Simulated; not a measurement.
## Bands of Ga₂Pt

```
CELL_PARAMETERS angstrom
0.00000 2.95550 2.95550
2.95550 0.00000 2.95550
2.95550 2.95550 0.00000
ATOMIC_POSITIONS crystal
Ga 0.25000 0.25000 0.25000
Ga 0.75000 0.75000 0.75000
Pt 0.00000 0.00000 0.00000
```

Atom numbers follow the list: Ga1, Ga2, Pt3.

The cell is COD entry 9009033, as deposited and not checked against the literature; nothing was relaxed.

Spin–orbit coupling is left out, though it moves levels of the heavy atoms by tenths of an eV or more.

Level of theory: DFT, PBEsol, all-electron LAPW, scalar-relativistic.

The runs use a Γ-centred 12×12×12 k mesh, Fermi–Dirac smearing of 0.05 eV, basis error target 1 meV/atom, no spin polarisation.

Points in fractions of the reciprocal vectors of this cell: Γ (0, 0, 0), X (0.5, 0, 0.5), U (0.625, 0.25, 0.625), K (0.375, 0.375, 0.75), L (0.5, 0.5, 0.5), W (0.5, 0.25, 0.75). The path runs Γ–X–U–K–Γ–L–W–X. Energies are in eV from the Fermi level; (×n) counts levels within 4 meV of each other, which need not be degenerate by symmetry.

Task: Is there a gap?

Result: none: bands cross the Fermi level, a metal.

Task: List the levels between -5 and 5 eV at the symmetry points.

Result: 
Γ: -3.33 (×2), 0.12
X: -3.55 (×2), -3.14, -2.89, -1.87 (×2), 1.92, 4.17
U: -4.10, -3.73, -3.58, -2.99, -2.03, -0.72, 2.76
K: -4.10, -3.73, -3.58, -2.99, -2.03, -0.72, 2.76
L: -4.59 (×2), -3.43, -3.23 (×2), 1.25 (×2), 2.97, 4.10
W: -3.54, -3.05, -2.87 (×2), -0.95, 4.91 (×2)

Timing: the run behind this (3 atoms in its input) needed 2.4 min of wall time on one thread of Arm Neoverse V1, with a peak memory of 0.68 GiB. Command: `dft run input.yaml --threads 1 --pin off --max-ram 4096MiB --backend cpu --events-out ev --progress --plain --runs-dir out`. The host was shared, so the time is rough. The program was a development build.
